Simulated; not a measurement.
## How ScAl stores the work of compression

The calculation used DFT r2SCAN, scalar-relativistic, plane waves, PAW. Run with 500 eV cutoff, 12×12×12 k-mesh, Gaussian smearing of 0.10 eV, no spin polarisation.

Reference structure (relaxed):

```xyz
2
Lattice="3.3691 0.0000 0.0000 0.0000 3.3691 0.0000 0.0000 0.0000 3.3691" Properties=species:S:1:pos:R:3 pbc="T T T"
Sc    1.6845    1.6845    1.6845
Al    0.0000    0.0000    0.0000
```

Cell and atoms were relaxed at each target pressure within the start's symmetry (Pm-3m), at zero temperature; other phases can be more stable under pressure. H = E + PV with P the target; E is the free energy at the smearing used, whose derivative the pressure is, per atom and counted from zero pressure. The mesh named is that at zero pressure; some other pressures ran on another.

| P (GPa) | V (Å³/atom) | E − E0 (meV) | H − H0 (meV) |
| --- | --- | --- | --- |
| 0 | 19.121 | 0.0 | 0.0 |
| 3 | 18.492 | 5.8 | 352.1 |
| 8 | 17.610 | 35.5 | 914.9 |
| 15 | 16.639 | 104.3 | 1662.1 |
| 30 | 15.145 | 309.4 | 3145.2 |
| 60 | 13.253 | 825.2 | 5788.2 |

**Question.** Thermodynamics gives dH/dP = V along a relaxed path. Integrate V over P by the trapezoid rule and compare with the computed enthalpies.

**Answer.** With 1 eV/Å³ = 160.22 GPa, each step adds the mean volume times ΔP / 160.22:
| P (GPa) | ∫V dP (meV) | H − H0 (meV) | difference (meV) |
| --- | --- | --- | --- |
| 3 | 352.1 | 352.1 | 0.1 |
| 8 | 915.5 | 914.9 | 0.6 |
| 15 | 1663.7 | 1662.1 | 1.5 |
| 30 | 3151.5 | 3145.2 | 6.3 |
| 60 | 5810.1 | 5788.2 | 21.9 |

V(P) curves upward, so the trapezoid rule runs high; integrating a smooth curve through the same points puts that excess at about 21.0 meV at 60 GPa, against the 21.9 meV found.

**Question.** At 60 GPa, how much of the enthalpy change is stored energy and how much is the PV term?

**Answer.** E rises by 825 meV/atom and PV is 60 × 13.253 / 160.22 = 4963 meV/atom, so PV makes 86 % of ΔH. So between rival structures at high pressure a small difference in volume can outweigh the difference in energy: 1 % of this volume is worth 49.6 meV/atom at this pressure.

**Question.** What bulk modulus do the lowest pressures give?

**Answer.** From the pressures that the runs reached, -3.01 GPa (19.913 Å³) and 3.00 GPa (18.492 Å³), B = −ΔP/Δln V = 6.01 / 0.0740 = 81 GPa, a mean over that range.

Time and hardware: 7 of the runs behind this (inputs of 2 atoms) needed 15 to 26 s of wall time each (median 21 s), on one thread of Arm Neoverse V1 or Arm Neoverse V2. For example: r2SCAN cell relaxation, 18 s. Launch command: `dft run input.yaml --threads 1 --pin off --max-ram 2560MiB --backend cpu --events-out ev --progress --plain --runs-dir out`. The hosts were shared, and the program was a development build.
